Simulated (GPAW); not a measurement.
# MoSe2 (P6_3/mmc) in GPAW: further runs, part 2 of 2

GPAW 26.7.0. Earlier steps stand in the parts before.

**4. Band structure, OLYP, spin-orbit coupling, no magnetisation**

Input file run.py:

```python
import numpy as np
from ase.dft.bandgap import bandgap
from ase.io import read, write
from ase.units import GPa
from gpaw import GPAW, PW, setup_paths
from gpaw.spinorbit import soc_eigenstates

setup_paths.insert(0, '.')

atoms = read('MoSe2.cif')

calc = GPAW(mode=PW(600),
            xc='GGA_X_OPTX+GGA_C_LYP',
            kpts={'size': (6, 6, 2), 'gamma': True},
            occupations={'name': 'fermi-dirac', 'width': 0.05},
            nbands=46,
            convergence={'density': 1e-05, 'energy': 1e-05},
            eigensolver='davidson',
            maxiter=150,
            txt='gpaw.txt')
atoms.calc = calc
energy = atoms.get_potential_energy()
forces = atoms.get_forces()
stress = atoms.get_stress()
calc.write('gs.gpw')
write('result.traj', atoms)
print(f'Energy: {energy:.6f} eV')
print('Forces (eV/A):')
print(forces.round(4))
print('Stress (GPa):', (stress / GPa).round(3))
print('Fermi level:', round(calc.get_fermi_level(), 4), 'eV')
print(f'Gap: {bandgap(calc)[0]:.4f} eV, direct: {bandgap(calc, direct=True)[0]:.4f} eV')

path = atoms.cell.bandpath('GMKGALHA,LM,KH', npoints=100, eps=1e-4)
bs_calc = calc.fixed_density(kpts=path, symmetry='off', nbands=71,
                             convergence={'bands': 'CBM+6.0', 'eigenstates': 1e-6}, txt='bands.txt')
bs = bs_calc.band_structure()
bs.write('bs.json')
print(f'Gap on the path: {bandgap(bs_calc)[0]:.4f} eV')

soc = soc_eigenstates(bs_calc, theta=54.7, phi=45)
np.savetxt('soc_bands.dat', soc.eigenvalues(), fmt='%.4f')
mesh = soc_eigenstates('gs.gpw', theta=54.7, phi=45)
np.savetxt('soc_mesh.dat', mesh.eigenvalues(), fmt='%.4f')
print('Fermi level with spin-orbit coupling:', round(mesh.fermi_level, 4), 'eV')
```

Input file MoSe2.cif:

```cif
data_MoSe2
_cell_length_a 3.28800000
_cell_length_b 3.28800000
_cell_length_c 12.90000000
_cell_angle_alpha 90.00000000
_cell_angle_beta 90.00000000
_cell_angle_gamma 120.00000000
_space_group_name_H-M_alt 'P6_3/mmc'
_space_group_name_Hall '-P 6c 2c'
_space_group_IT_number 194
loop_
_space_group_symop_operation_xyz
'x,y,z'
'-x,-y,-z'
'x-y,x,z+1/2'
'-x+y,-x,-z+1/2'
'-y,x-y,z'
'y,-x+y,-z'
'-x,-y,z+1/2'
'x,y,-z+1/2'
'-x+y,-x,z'
'x-y,x,-z'
'y,-x+y,z+1/2'
'-y,x-y,-z+1/2'
'-y,-x,-z+1/2'
'y,x,z+1/2'
'-x,-x+y,-z'
'x,x-y,z'
'-x+y,y,-z+1/2'
'x-y,-y,z+1/2'
'y,x,-z'
'-y,-x,z'
'x,x-y,-z+1/2'
'-x,-x+y,z+1/2'
'x-y,-y,-z'
'-x+y,y,z'
loop_
_atom_site_label
_atom_site_type_symbol
_atom_site_symmetry_multiplicity
_atom_site_Wyckoff_symbol
_atom_site_fract_x
_atom_site_fract_y
_atom_site_fract_z
_atom_site_occupancy
Mo1 Mo 2 c 0.6666666667 0.3333333333 0.7500000000 1
Se1 Se 4 f 0.6666666667 0.3333333333 0.3750000000 1
```

Potentials or basis: PAW data sets generated in the run's folder for this functional, pw.

Command:

```bash
$ gpaw-setup -f GGA_X_OPTX+GGA_C_LYP Mo Se
$ OMP_NUM_THREADS=1 python run.py
```

gpaw.txt:

```text
__  _  _
 | _ |_)|_||  |
 |__||  | ||/\| - 26.7.0

Input parameters:
  mode=PW(ecut=600.0),
  convergence={'density': 1e-05, 'energy': 1e-05},
  eigensolver=Davidson(niter=2),
  kpts=MonkhorstPack(size=(6, 6, 2), gamma=True),
  maxiter=150,
  nbands=46,
  occupations=Occupations(name='fermi-dirac', width=0.05),
  xc=XC(name='GGA_X_OPTX+GGA_C_LYP')

Diagonalizing LCAO Hamiltonian
Converting LCAO to pw mode

        Se

           Mo

        Se

           Se

        Mo

           Se

Atoms  # Å, Bohr magnetons
|   | symbol |         x |        y |         z |    initial magnetic moments |
|---|--------|-----------|----------|-----------|-----------------------------|
| 0 |     Mo |  1.644000 | 0.949164 |  9.675000 | ( 0.0000,  0.0000,  0.0000) |
| 1 |     Mo | -0.000000 | 1.898328 |  3.225000 | ( 0.0000,  0.0000,  0.0000) |
| 2 |     Se |  1.644000 | 0.949164 |  4.837500 | ( 0.0000,  0.0000,  0.0000) |
| 3 |     Se | -0.000000 | 1.898328 |  8.062500 | ( 0.0000,  0.0000,  0.0000) |
| 4 |     Se |  0.000000 | 1.898328 | 11.287500 | ( 0.0000,  0.0000,  0.0000) |
| 5 |     Se |  1.644000 | 0.949164 |  1.612500 | ( 0.0000,  0.0000,  0.0000) |

Unit cell  # Å
| periodic |         x |        y |         z |   lengths |     angles |
|----------|-----------|----------|-----------|-----------|------------|
|      yes |  3.288000 | 0.000000 |  0.000000 |  3.288000 |  90.000000 |
|      yes | -1.644000 | 2.847492 |  0.000000 |  3.288000 |  90.000000 |
|      yes |  0.000000 | 0.000000 | 12.900000 | 12.900000 | 120.000000 |

Number of symmetries: 12
Symmetry operations  # r_c * U_cc + t_c -> r_c
|    | kind |            matrix            |
|----|------|------------------------------|
|  0 |  σ   |  1, 1, 0,  0,-1, 0,  0, 0, 1 |
|  1 |  S6  |  1, 1, 0, -1, 0, 0,  0, 0,-1 |
|  2 |  E   |  1, 0, 0,  0, 1, 0,  0, 0, 1 |
|  3 |  C2  |  1, 0, 0, -1,-1, 0,  0, 0,-1 |
|  4 |  C2  |  0, 1, 0,  1, 0, 0,  0, 0,-1 |
|  5 |  C3  |  0, 1, 0, -1,-1, 0,  0, 0, 1 |
|  6 |  S6  |  0,-1, 0,  1, 1, 0,  0, 0,-1 |
|  7 |  σ   |  0,-1, 0, -1, 0, 0,  0, 0, 1 |
|  8 |  σ   | -1, 0, 0,  1, 1, 0,  0, 0, 1 |
|  9 |  i   | -1, 0, 0,  0,-1, 0,  0, 0,-1 |
| 10 |  C3  | -1,-1, 0,  1, 0, 0,  0, 0, 1 |
| 11 |  C2  | -1,-1, 0,  0, 1, 0,  0, 0,-1 |

BZ-sampling:
  Number of BZ points: 72
  Number of IBZ points: 14

  Monkhorst-Pack size: [6, 6, 2]
  Monkhorst-Pack shift: [0.08333333333333333, 0.08333333333333333, 0.25]

K-points  # in reciprocal-cell coordinates
|     |                                coordinates |     weight |
|-----|--------------------------------------------|------------|
|   0 | (  0.00000000,   0.00000000,   0.00000000) | 0.01388889 |
|   1 | (  0.00000000,   0.00000000,   0.50000000) | 0.01388889 |
|   2 | (  0.16666667,   0.00000000,   0.00000000) | 0.08333333 |
|   3 | (  0.16666667,   0.00000000,   0.50000000) | 0.08333333 |
|   4 | (  0.33333333,  -0.16666667,   0.00000000) | 0.08333333 |
|   5 | (  0.33333333,  -0.16666667,   0.50000000) | 0.08333333 |
|   6 | (  0.33333333,   0.00000000,   0.00000000) | 0.08333333 |
|   7 | (  0.33333333,   0.00000000,   0.50000000) | 0.08333333 |
|   8 | (  0.33333333,   0.33333333,   0.00000000) | 0.02777778 |
|   9 | (  0.33333333,   0.33333333,   0.50000000) | 0.02777778 |
| ... |                                            |            |
|  13 | (  0.50000000,   0.50000000,   0.50000000) | 0.04166667 |

Plane wave coefficients: 4083
Cutoff: 600.0 eV

Spin-components: 1 (collinear spins)
Bands:           46
Projectors:      32
Spin-degeneracy: 2
Datatype:        complex128

Parallelization:
  kpt:    1
  domain: 1
  band:   1

Density:
  Valence electrons: 52.0
  Components: 1
  Grid points: [20 20 75]
  Charge: 0.0  # |e|

Potential:
  Grid points: [20 20 75]

species:
  Mo:
    name:    Molybdenum
    Z:       42.0
    valence: 14
    core:    28
    charge:  0.0  # [|e|]
    compensation charges:
      type: gauss
      rc: 0.38  # [Å]
      lmax: 2
    cutoffs:
      filter: 2.16  # [Å]
      core: 1.42  # [Å]
    projectors
    | kind |    occ | energy [eV] | rcut [Å] |
    |------|--------|-------------|----------|
    |   4s |  2.000 |     -64.244 |    1.238 |
    |   5s |  1.000 |      -3.694 |    1.238 |
    |   4p |  6.000 |     -38.447 |    1.296 |
    |   5p |  0.000 |      -0.922 |    1.296 |
    |   4d |  5.000 |      -3.575 |    1.296 |
    |    d |        |      23.636 |    1.296 |

    Using partial waves for Mo as LCAO basis

  Se:
    name:    Selenium
    Z:       34.0
    valence: 6
    core:    28
    charge:  0.0  # [|e|]
    compensation charges:
      type: gauss
      rc: 0.27  # [Å]
      lmax: 2
    cutoffs:
      filter: 1.77  # [Å]
      core: 2.61  # [Å]
    projectors
    | kind |    occ | energy [eV] | rcut [Å] |
    |------|--------|-------------|----------|
    |   4s |  2.000 |     -17.137 |    0.847 |
    |   4p |  4.000 |      -6.378 |    1.005 |
    |    s |        |      10.074 |    0.847 |
    |    p |        |      20.833 |    1.005 |
    |    d |        |       0.000 |    0.847 |

    Using partial waves for Se as LCAO basis

Reference energy: -484883.413454  # eV

eigensolver:
  Davidson
  Converge bands: occupied
  niter=2

density mixing:
  MSR1-Mixer
  Pratt-step length: 0.05
  Maximum mixing coefficient: 0.75
  Old densities: 10
  SVD Regularization: 0.005
  Good broyden scale: 1.0
  Trust region scale: 1.0
  Backstep threshold: 4.0
  History deletion threshold: 6.0
  Fourier metric: weight=20.0, sigma=0.015

occupation numbers:
  Fermi-Dirac:
    width: 0.0500  # eV

poisson solver:
  ecut: 4800.0  # eV

xc functional:
  name: GGA_X_OPTX+GGA_C_LYP with 2 nearest neighbor stencil

convergence criteria:
- Maximum integral of absolute [dens]ity change: 1e-05 electrons / valence electron
- Maximum [total energy] change in last 3 cyles: 1e-05 eV / valence electron
- Maximum integral of absolute [eigenst]ate change: 4e-08 eV^2 / valence electron
maximum number of iterations: 150

SCF iterations
|iter     | |      energy | eigst |  dens |
|---------|-|-------------|-------|-------|
|iter:   1| |  -38.310796 | +0.29 |       |
|iter:   2| |  -37.663107 | -0.88 | -1.02 |
|iter:   3| |  -36.203397 | -1.15 | -1.08 |
|iter:   4| |  -36.184325 | -2.00 | -1.53 |
|iter:   5| |  -36.199341 | -2.96 | -1.83 |
|iter:   6| |  -36.229825 | -3.08 | -1.97 |
|iter:   7| |  -36.182130 | -3.41 | -2.04 |
|iter:   8| |  -36.182356 | -4.35 | -2.97 |
|iter:   9| |  -36.182437c| -5.22 | -3.29 |
|iter:  10| |  -36.182448c| -6.15 | -3.90 |
|iter:  11| |  -36.182451c| -6.73 | -4.35 |
|iter:  12| |  -36.182451c| -7.64c| -4.99 |
|iter:  13| |  -36.182451c| -8.29c| -5.43c|

Converged in 13 steps
Energy contributions relative to reference atoms: (reference = -484883.413454)

Energy contributions:
  Kinetic:          21.121566
  Coulomb:         -28.011464
  Zero:             -0.918815
  External:          0.000000
  Xc:              -28.373733
  Entropy:          -0.000010
  Spinorbit:         0.000000
  ----------------------------
  Free energy:     -36.182456
  Extrapolated:    -36.182451

dipole moment: (-0.000039, -0.000068, -0.000309)  # |e|*Ang

Fermi level: 8.896
Eigenvalues  # (at kpt = [0.000, 0.000, 0.000])
| band index |      eig [eV] | occ [0-2] |
|------------|---------------|-----------|
|          0 |       -52.937 |     2.000 |
|        ... |               |           |
|         18 |         5.641 |     2.000 |
|         19 |         6.672 |     2.000 |
|         20 |         6.672 |     2.000 |
|         21 |         6.710 |     2.000 |
|         22 |         6.710 |     2.000 |
|         23 |         7.507 |     2.000 |
[... 8 lines left out ...]
|         32 |        11.358 |     0.000 |
|         33 |        11.358 |     0.000 |
|        ... |               |           |
|         45 |        20.837 |     0.000 |

Gap: 0.909 eV
Transition (v -> c):
  (s=0, k=0, n=25, [0.00, 0.00, 0.00]) -> (s=0, k=8, n=26, [0.33, 0.33, 0.00])
Direct/indirect transitions are different
Direct gap: 1.347 eV
Transition at: (s=0, k=8, n=25, [0.33, 0.33, 0.00])

Forces  # eV/Ang
|        x |        y |        z |
|----------|----------|----------|
|  0.00000 |  0.00000 | -0.00002 |  # Mo   0
| -0.00000 |  0.00000 |  0.00002 |  # Mo   1
|  0.00000 | -0.00000 |  0.61901 |  # Se   2
| -0.00000 |  0.00000 | -0.61901 |  # Se   3
|  0.00000 |  0.00000 |  0.61900 |  # Se   4
|  0.00000 | -0.00000 | -0.61900 |  # Se   5

Stress tensor  # eV/Ang^3
|         x |         y |         z |
|-----------|-----------|-----------|
| -0.032136 |  0.000000 |  0.000000 |
|  0.000000 | -0.032136 |  0.000000 |
|  0.000000 |  0.000000 | -0.068221 |

# Writing to gs.gpw (mode='')
```

What came out:

```
Free energy             : -36.1825 eV
Pressure                : 7.1 GPa
Largest force           : 0.619 eV/Å
Band gap on the k mesh  : 0.89 eV, indirect (least direct gap 1.28 eV)
Band gap along the path : 0.89 eV, indirect (least direct gap 1.28 eV)
```

Forces on the atoms (eV/Å):
```
Mo   0.000  0.000  0.000
Mo   0.000  0.000  0.000
Se   0.000  0.000  0.619
Se   0.000  0.000 -0.619
Se   0.000  0.000  0.619
Se   0.000  0.000 -0.619
```

Stress tensor (GPa, compression positive):
```
 5.15  0.00  0.00
 0.00  5.15  0.00
 0.00  0.00 10.93
```

Levels at the corners of the path, in eV from the valence-band top:
```csv
point,band 50,band 51,band 52,band 53,band 54,band 55
Γ,-0.87,0.00,0.00,2.26,2.26,2.31
M,-1.15,-1.15,-1.15,1.35,1.35,1.39
K,-0.64,-0.40,-0.40,0.89,0.89,0.91
Γ,-0.87,0.00,0.00,2.26,2.26,2.31
A,-0.19,-0.19,-0.19,2.28,2.28,2.28
L,-1.17,-1.17,-1.17,1.37,1.37,1.37
H,-0.62,-0.43,-0.43,0.89,0.89,0.91
A,-0.19,-0.19,-0.19,2.28,2.28,2.28
L,-1.17,-1.17,-1.17,1.37,1.37,1.37
M,-1.15,-1.15,-1.15,1.35,1.35,1.39
K,-0.64,-0.40,-0.40,0.89,0.89,0.91
H,-0.62,-0.43,-0.43,0.89,0.89,0.91
```

Caveat: the k mesh is coarse; spin-orbit coupling was added after a scalar SCF, so levels and gaps hold it while energy, forces, pressure and moments don't; this program's spin-orbit splittings come out too wide for heavy elements; the cell's inner coordinates are idealised or old, which leaves forces on the atoms; this functional lacks dispersion, which binds the layers, so the pressure and a relaxed spacing across them are unreliable.

**5. Summary**

```csv
level,potentials or basis,band points,spin axis theta (degrees),eigensolver,gap on the mesh (eV),pressure (GPa),largest force (eV/Å)
RPBE,"the program's PAW data sets (release 1.2.1) made for this functional, pw",80,90,-,0.86,10.6,1.21
PW91,"PAW data sets generated in the run's folder for this functional, pw",60,54.7,-,0.84,8.0,1.10
OLYP,"PAW data sets generated in the run's folder for this functional, pw",100,54.7,davidson,0.89,7.1,0.62
```

Alike in all rows: task band structure; spin SOC, no magnetisation; cell as given; k mesh 6 × 6 × 2; cutoff (eV) 600; smearing fermi-dirac 0.05 eV.

Caveats: spin-orbit coupling was added after a scalar SCF, so levels and gaps hold it while energy, forces, pressure and moments don't; this program's spin-orbit splittings come out too wide for heavy elements; the cell's inner coordinates are idealised or old, which leaves forces on the atoms; this functional lacks dispersion, which binds the layers, so the pressure and a relaxed spacing across them are unreliable.

Total energies depend on the potentials used, so only differences within one code and one set of settings carry meaning.
